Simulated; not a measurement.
# TlBi2

Level of theory: DFT, r²SCAN, scalar-relativistic, no spin polarisation; plane waves to 500 eV with PAW datasets, Γ-centred 8×8×10 mesh, 0.05 eV Gaussian smearing; PAW files: the program's generated set soft_2.

```
Bi Tl
1.0
     5.68215    0.00000    0.00000
    -2.84108    4.92089    0.00000
     0.00000    0.00000    3.42795
Bi Tl
2 1
Direct
  0.66667 0.33333 0.50000
  0.33333 0.66667 0.50000
  0.00000 0.00000 0.00000
```

The chain of runs began from a structure of the Materials Project database, expanded in volume; all values here are this work's own. Such entries can be computed or ordered models and not known phases.

The run above is the reference. The same cell was run again with other input settings; several of them aren't fit for production, so the rows show the settings' effect and aren't properties of the material.

| keys changed | outcome | ΔE (meV/atom) | P (GPa) | gap on the mesh (eV) | cell moment (μB) | largest force component (eV/Å) | SCF iterations | rough core-seconds | new warnings |
| --- | --- | --- | --- | --- | --- | --- | --- | --- | --- |
| none (reference) | converged | 0.0 | 0.0 | metal | – | 0.000 | – | – | – |
| kpoints.mp_grid.grid: [8, 8, 10] → [3, 3, 3] | converged | -59.6 | 1.1 | metal | – | 0.000 | 8 | 4 | – |
| kpoints.mp_grid.grid: [8, 8, 10] → [10, 10, 12] | converged | 1.7 | 0.0 | metal | – | 0.000 | 7 | 30 | – |
| scf.occupations.width: 0.05 → null; scf.occupations.method: "gaussian" → "tetrahedron"; scf.convergence.dr2_threshold: 1e-08 | converged | -1.4 | 0.1 | metal | – | 0.000 | 8 | 21 | band table not solved further; stress scf threshold loose; tetrahedron derivatives may miss energy slope |
| scf.lower_state_search: "off"; hamiltonian.xc: "r2scan" → "pbesol" | converged | – | -2.0 | metal | – | 0.000 | 6 | 9 | – |
| hamiltonian.xc: "r2scan" → "pbesol" | converged | – | -2.0 | metal | – | 0.000 | 6 | 9 | – |
| scf.mixing.algorithm: "broyden"; scf.mixing.beta: 0.1; kpoints.mp_grid.grid: [8, 8, 10] → [5, 5, 7]; hamiltonian.dispersion: "d4" | converged | – | -0.6 | metal | – | 0.000 | 13 | 14 | – |

ΔE is the energy with the smearing extrapolated to zero. It is left out where the change alters the Hamiltonian or the spin treatment. The varied runs start from atomic densities (corrected by the program's trained start where that serves), with the default search for lower states unless a row changes it.

Q: What happens with these changes: hamiltonian.dispersion: "d3bjatm"; scf.eigensolver.kind: "davidson"; accuracy: "high"?

A: outcome converged, P (GPa) -0.8, gap on the mesh (eV) metal, largest force component (eV/Å) 0.000, SCF iterations 11, rough core-seconds 40.

The pair part of a dispersion correction pulls inward (a three-body part mostly pushes out), and in metals and ionic crystals with large ions it often overbinds.

1 further run (cut off, refused for memory, with changed atoms or starts, or in doubt) is left out.

Of the reference: Spin–orbit coupling, which matters for such heavy elements, is left out.

Hardware used for the timed runs behind this: 4 threads of Arm Neoverse V2. The hosts were shared with other jobs. The program was a development build.
